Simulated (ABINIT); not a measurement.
# CrN (F-43m) in ABINIT: notebook

One crystal, CrN, is run at these levels: LDA, PBEsol+U; tasks: optical spectrum, Hubbard U by linear response.

All numbers are computed with ABINIT 10.8.3 (patched build); they aren't measurements. Logs are shortened: lines on timing, memory, paths and dates and some standing lists are left out, and cuts for length are marked. The log counts tension as positive stress, the text compression.

### 1 The structure

The structure is cubic, space group F-43m (No. 216). The conventional cell has a = 4.400 Å, b = 4.400 Å, c = 4.400 Å, α = 90.00°, β = 90.00°, γ = 90.00°. Cr (site symmetry -43m) has 4 N at 1.91 Å as nearest neighbours. Around N (site symmetry -43m) lie 4 Cr at 1.91 Å.

The cell comes from a database or a generator and needn't be the stable form of this composition.

### 2 Optical spectrum, LDA, collinear spin, ferromagnetic start

Contents of run.abi:

```
# Datasets
ndtset 3

# Pseudopotentials
pp_dirpath "./"
pseudos "Cr.upf, N.upf"

# Structure
acell 3*1.0 Angstrom
rprim
     0.0000000000     2.1998582200     2.1998582200
     2.1998582200     0.0000000000     2.1998582200
     2.1998582200     2.1998582200     0.0000000000
ntypat 2
znucl 24 7
natom 2
typat 1 2
xred
            3/4            3/4            3/4
            0.0            0.0            0.0

# Plane-wave basis
ecut 40.0

# k points
ngkpt 6 6 6
nshiftk 4
shiftk
     0.5000000000     0.5000000000     0.5000000000
     0.5000000000     0.0000000000     0.0000000000
     0.0000000000     0.5000000000     0.0000000000
     0.0000000000     0.0000000000     0.5000000000
istwfk *1

# Exchange and correlation
ixc 7

# Bands and occupations
occopt 3
tsmear 0.00183747

# Spin
nsppol 2
spinat
     0.0000000000     0.0000000000     3.0000000000
     0.0000000000     0.0000000000     0.0000000000

# SCF cycle
nstep 80

# Output
iomode 3
prteig 0
prtebands 0

# Dataset 1: ground state
nband1 15
tolvrs1 1.0e-12
prtden1 1
prtwf1 0
kptopt1 1

# Dataset 2: empty bands at fixed density
iscf2 -3
getden2 1
nband2 22
nbdbuf2 4
tolwfr2 1.0e-12
nstep2 120
prtden2 0
kptopt2 1

# Dataset 3: wave functions and velocity matrix elements in the full zone
optdriver3 8
wfk_task3 "wfk_optics_fullbz"
getwfk3 2
nband3 18
kptopt3 1
prtevk3 1
inclvkb3 2
```

Contents of optic.abi:

```
&FILES
 ddkfile_1 = 'runo_DS3_1_EVK.nc',
 ddkfile_2 = 'runo_DS3_2_EVK.nc',
 ddkfile_3 = 'runo_DS3_3_EVK.nc',
 wfkfile = 'runo_DS3_WFK.nc'
/
&PARAMETERS
 broadening = 0.007350,
 domega = 0.002,
 maxomega = 0.8,
 scissor = 0.000000,
 tolerance = 0.002
/
&COMPUTATIONS
 num_lin_comp = 1,
 lin_comp = 11,
 num_nonlin_comp = 0
/
```

Potentials or basis: PseudoDojo NC SR LDA v0.4.1 standard.

Launch:

```
$ abinit run.abi > log 2>&1
$ optic optic.abi > optic.log 2>&1
```

run.abo:

```text
.Version 10.8.3 of ABINIT
 DATASET    1 : space group F-4 3 m (#216); Bravais cF (face-center cubic)
================================================================================
 Values of the parameters that define the memory need for DATASET  1.
     intxc =       0    ionmov =       0      iscf =       7    lmnmax =       6
     lnmax =       6     mgfft =      36  mpssoang =       3    mqgrid =    3001
     natom =       2  nloc_mem =       1    nspden =       2   nspinor =       1
    nsppol =       2      nsym =      24    n1xccc =    2501    ntypat =       2
    occopt =       3   xclevel =       1
       mpw =        1762          nfft =       46656          nkpt =          28
================================================================================
================================================================================
[... 13 lines left out ...]
 DATASET    3 : space group F-4 3 m (#216); Bravais cF (face-center cubic)
================================================================================
 Values of the parameters that define the memory need for DATASET  3.
     intxc =       0    ionmov =       0      iscf =       7    lmnmax =       6
     lnmax =       6     mgfft =      36  mpssoang =       3    mqgrid =    3001
     natom =       2  nloc_mem =       1    nspden =       2   nspinor =       1
    nsppol =       2      nsym =      24    n1xccc =    2501    ntypat =       2
    occopt =       3   xclevel =       1
       mpw =        1762          nfft =       46656          nkpt =          28
================================================================================
================================================================================

--------------------------------------------------------------------------------
------------- Echo of variables that govern the present computation ------------
--------------------------------------------------------------------------------
 -outvars: echo values of preprocessed input variables --------
            acell      1.8897261259E+00  1.8897261259E+00  1.8897261259E+00 Bohr
              amu      5.19961000E+01  1.40067400E+01
             ecut      4.00000000E+01 Hartree
           getden1          0
           getden2          1
           getden3          0
           getwfk1          0
           getwfk2          0
           getwfk3          2
             iscf1          7
             iscf2         -3
             iscf3          7
              ixc           7
           jdtset        1    2    3
         kptrlatt        6   -6    6     -6    6    6     -6   -6    6
          kptrlen      4.98855546E+01
            natom           2
            nband1         15
            nband2         22
            nband3         18
           nbdbuf1          0
           nbdbuf2          4
           nbdbuf3          0
           ndtset           3
            ngfft          36      36      36
             nkpt          28
           nspden           2
           nsppol           2
            nstep1         80
            nstep2        120
            nstep3         80
             nsym          24
           ntypat           2
           occopt           3
        optdriver1          0
        optdriver2          0
        optdriver3          8
           prtden1          1
           prtden2          0
           prtden3          1
        prtebands           0
           prteig           0
           prtevk1          0
           prtevk2          0
           prtevk3          1
            prtwf1          0
            prtwf2          1
            prtwf3          1
            rprim      0.0000000000E+00  2.1998582200E+00  2.1998582200E+00
                       2.1998582200E+00  0.0000000000E+00  2.1998582200E+00
                       2.1998582200E+00  2.1998582200E+00  0.0000000000E+00
           shiftk      5.00000000E-01  5.00000000E-01  5.00000000E-01
          spgroup         216
           spinat      0.0000000000E+00  0.0000000000E+00  3.0000000000E+00
                       0.0000000000E+00  0.0000000000E+00  0.0000000000E+00
           tolvrs1     1.00000000E-12
           tolvrs2     0.00000000E+00
           tolvrs3     0.00000000E+00
           tolwfr1     0.00000000E+00
           tolwfr2     1.00000000E-12
[... 274 lines left out ...]
lattice_lengths: [   5.87907,    5.87907,    5.87907, ]
lattice_angles: [ 60.000,  60.000,  60.000, ] # degrees, (23, 13, 12)
lattice_volume:   1.4368475E+02
convergence: {deltae:  0.000E+00, res2:  0.000E+00, residm:  9.989E-13, diffor:  0.000E+00, }
etotal    :  -9.93413541E+01
entropy   :   0.00000000E+00
fermie    :   3.38356476E-01
cartesian_stress_tensor: null
pressure_GPa: null
xred      :
- [  7.5000E-01,   7.5000E-01,   7.5000E-01, Cr]
- [  0.0000E+00,   0.0000E+00,   0.0000E+00,  N]
cartesian_forces: null
force_length_stats: {min: null, max: null, mean: null, }
...

 Integrated electronic and magnetization densities in atomic spheres:
 ------------------------------------------------------------------------------------------------------------
 Radius=ratsph(iatom), smearing ratsm=  0.0000. Diff(up-dn)=approximate z local magnetic moment.
    Atom    Radius    up_density   dn_density  Total(up+dn)  Diff(up-dn)
    1 Cr   2.00000     6.814787     5.064097     11.878884     1.750689
    2  N   2.00000     2.605967     2.668323      5.274290    -0.062357
 ------------------------------------------------------------------------------------------------------------
  Sum:                 9.420753     7.732421     17.153174     1.688332
 Total magnetization (from the atomic spheres):                1.688332
 Total magnetization (exact up - dn):                          1.837285

================================================================================

 ----iterations are completed or convergence reached----

 Mean square residual over all n,k,spin=   42.392E-14; max=  99.892E-14
 reduced coordinates (array xred) for    2 atoms
       0.750000000000      0.750000000000      0.750000000000
       0.000000000000      0.000000000000      0.000000000000

 cartesian coordinates (angstrom) at end:
    1      3.29978733000000     3.29978733000000     3.29978733000000
    2      0.00000000000000     0.00000000000000     0.00000000000000
 length scales=  1.889726125908  1.889726125908  1.889726125908 bohr
              =  1.000000000000  1.000000000000  1.000000000000 angstroms
 Eigenvalues (hartree) for nkpt=  28  k points, SPIN UP:
 kpt#   1, nband= 22, wtk=  0.02778, kpt= -0.0833 -0.1667  0.0000 (reduced coord)
  -2.32157   -1.28182   -1.28094   -1.28087   -0.25084    0.11341    0.13430    0.13484
   0.28345    0.29425    0.45030    0.47196    0.47410    0.48998    0.82327    0.88728
   0.89903    0.99445    1.10956    1.12947    1.21611    1.24250
      occupation numbers for kpt#   1
   1.00000    1.00000    1.00000    1.00000    1.00000    1.00000    1.00000    1.00000
   1.00000    1.00000    0.00000    0.00000    0.00000    0.00000    0.00000    0.00000
   0.00000    0.00000    0.00000    0.00000    0.00000    0.00000
 prteigrs : prtvol=0 or 1, do not print more k-points.

 Eigenvalues (hartree) for nkpt=  28  k points, SPIN DOWN:
 kpt#   1, nband= 22, wtk=  0.02778, kpt= -0.0833 -0.1667  0.0000 (reduced coord)
  -2.24960   -1.21016   -1.20915   -1.20907   -0.24936    0.13047    0.15269    0.15312
   0.35494    0.37002    0.47403    0.50504    0.50841    0.51813    0.83969    0.90580
   0.91943    1.01739    1.12713    1.15228    1.23183    1.26569
      occupation numbers for kpt#   1
   1.00000    1.00000    1.00000    1.00000    1.00000    1.00000    1.00000    1.00000
   0.00012    0.00000    0.00000    0.00000    0.00000    0.00000    0.00000    0.00000
   0.00000    0.00000    0.00000    0.00000    0.00000    0.00000
 prteigrs : prtvol=0 or 1, do not print more k-points.

--- !EnergyTerms
iteration_state     : {dtset: 2, }
comment             : Components of total free energy in Hartree
kinetic             :  4.55178335468399E+01
hartree             :  2.46049226118512E+01
xc                  : -1.60675253042275E+01
Ewald energy        : -6.76864613073325E+01
psp_core            :  2.99452054913108E+00
local_psp           : -8.09561026786566E+01
non_local_psp       : -7.74815691603860E+00
internal            : -9.93409694984331E+01
'-kT*entropy'       : -3.84813472381432E-04
total_energy        : -9.93413543119054E+01
...

--- !EnergyTermsDC
iteration_state     : {dtset: 2, }
comment             : '"Double-counting" decomposition of free energy'
band_energy         : -1.07162544163599E+01
Ewald energy        : -6.76864613073325E+01
psp_core            :  2.99452054913108E+00
xc_dc               : -2.39327741319277E+01
internal            : -9.93409693064891E+01
'-kT*entropy'       : -3.84813472381432E-04
total_energy_dc     : -9.93413541199615E+01
...

================================================================================
== DATASET  3 ==================================================================

--- !DatasetInfo
iteration_state: {dtset: 3, }
dimensions: {natom: 2, nkpt: 28, mband: 18, nsppol: 2, nspinor: 1, nspden: 2, mpw: 1762, }
cutoff_energies: {ecut:  40.0, pawecutdg:  -1.0, }
electrons: {nelect:   1.90000000E+01, charge:   0.00000000E+00, occopt:   3.00000000E+00, tsmear:   1.83747000E-03, }
meta: {optdriver: 8, wfk_task: 7, }
...

 mkfilename : getwfk/=0, take file _WFK from output of DATASET   2.

 Exchange-correlation functional for the present dataset will be:
  LDA: Perdew-Wang 92 LSD fit to Ceperley-Alder data - ixc=7
  J.P.Perdew and Y.Wang, PRB 45, 13244 (1992)

--------------------------------------------------------------------------------

 Computation of velocity matrix elements (DDK)

 Parameters extracted from the Abinit header:
    ecut:     40.0
    nkpt:    864
    mband:   22
    nsppol:  2
    nspinor: 1
    useylm:  0
    inclvkb: 2
    bmin: 1, bmax: 22
    Computing diagonal and off-diagonal matrix elements
    Between band index bmin: 1, bmax: 22

== END DATASET(S) ==============================================================
================================================================================

 -outvars: echo values of variables after computation  --------
            acell      1.8897261259E+00  1.8897261259E+00  1.8897261259E+00 Bohr
           etotal1    -9.9341354120E+01
           etotal2    -9.9341354120E+01
           etotal3     0.0000000000E+00
            fcart1    -1.2650730838E-31 -1.2650730838E-31  3.7952192513E-31
                       1.2650730838E-31  1.2650730838E-31 -3.7952192513E-31
            fcart3     0.0000000000E+00  0.0000000000E+00  0.0000000000E+00
                       0.0000000000E+00  0.0000000000E+00  0.0000000000E+00
            rprim      0.0000000000E+00  2.1998582200E+00  2.1998582200E+00
                       2.1998582200E+00  0.0000000000E+00  2.1998582200E+00
                       2.1998582200E+00  2.1998582200E+00  0.0000000000E+00
           strten1     5.8004364786E-04  5.8004364786E-04  5.8004364786E-04
                       0.0000000000E+00  0.0000000000E+00  0.0000000000E+00
           strten3     0.0000000000E+00  0.0000000000E+00  0.0000000000E+00
                       0.0000000000E+00  0.0000000000E+00  0.0000000000E+00
           xangst      3.2997873300E+00  3.2997873300E+00  3.2997873300E+00
                       0.0000000000E+00  0.0000000000E+00  0.0000000000E+00
             xred      7.5000000000E-01  7.5000000000E-01  7.5000000000E-01
                       0.0000000000E+00  0.0000000000E+00  0.0000000000E+00
 Calculation completed.
```

It took 2.8 min on 1 thread of Arm Neoverse V1, shared host; peak memory 1.2 GiB.

What came out:

```yaml
Free_energy: -2703.2160 eV
Net_moment: 1.84 μB per cell
Site_moments: Cr +1.75; N -0.06 μB
```

Dielectric function (mean over the directions given):
```tsv
energy (eV)	real part	imaginary part
0.33	43.97	8.67
1.31	5.38	28.11
2.29	-0.94	15.57
3.37	-0.84	9.14
4.35	1.33	5.91
5.44	1.47	7.55
6.42	-0.59	5.47
7.51	-0.77	5.13
8.49	-1.17	3.90
9.58	-0.60	1.69
10.56	0.26	1.44
11.65	0.94	2.02
12.63	0.70	2.24
13.71	-0.08	1.43
14.69	0.88	1.77
15.78	0.12	2.16
16.76	-0.31	1.47
17.85	0.21	1.57
18.83	-0.21	1.28
19.92	0.09	1.29
```

Caveat: the cutoff is too short for stress, so the log's stress isn't used; the intraband (Drude) term is left out; spectra need much finer meshes, so this one isn't converged; independent-particle spectra lack excitons; a cell with one magnetic atom can't hold antiferromagnetic order, which such compounds often take.

(Part 1 of 2 ends here.)
